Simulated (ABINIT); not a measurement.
Crystal: CeO2.

```xyz
3
Lattice="0.0000 2.7037 2.7037 2.7037 0.0000 2.7037 2.7037 2.7037 0.0000" Properties=species:S:1:pos:R:3 pbc="T T T"
Ce    0.0000    0.0000    0.0000
O     4.0555    4.0555    4.0555
O     1.3518    1.3518    1.3518
```

Base run:

- Program: ABINIT 10.8.3 (patched build)
- Functional: PBEsol
- Potentials or basis: JTH PAW PBE v2.0
- Cutoff: 680 eV
- k mesh: 7 × 7 × 7
- Occupations: fermi-dirac, width 0.05 eV
- Spin: collinear spin, ferromagnetic start
- Starting moments: [1.0, 0.0, 0.0] μB

Its results: band gap on the k mesh 1.98 eV, indirect (least direct gap 2.04 eV); pressure 2.0 GPa; net moment 0.00 μB per cell.

After a change of settings the same cell gave: band gap on the k mesh 2.11 eV, indirect (least direct gap 2.17 eV); pressure 2.0 GPa; net moment 0.00 μB per cell. Which change was it?
A. k mesh from 7 × 7 × 7 to 4 × 4 × 4
B. functional from PBEsol to LDA; potentials or basis from JTH PAW PBE v2.0 to JTH PAW LDA v2.0
C. k mesh from 7 × 7 × 7 to 5 × 5 × 5

C.

Caveats: the magnetic or orbital state may not be the lowest; small starting moments can end in a higher magnetic state in this program; the PAW data sets were made with another functional, which shifts forces and pressure a little; spin-orbit coupling is left out, which moves the levels of the heavy elements; an odd mesh through Γ misses points on the zone boundary, where band edges often lie; without U or exact exchange the f levels are misplaced, which can shift volumes.

Runs at the PBE level aren't shown here.

Wall time of the runs with 3 atoms in the input: PBEsol single point (3 runs), 2.5 to 4.6 min each; LDA single point, 3.3 min. They ran on one thread of Arm Neoverse V1. Launch command: `abinit run.abi > log 2>&1`. The times give a sense of scale, and aren't a controlled comparison. The hosts were shared, so the times are rough.
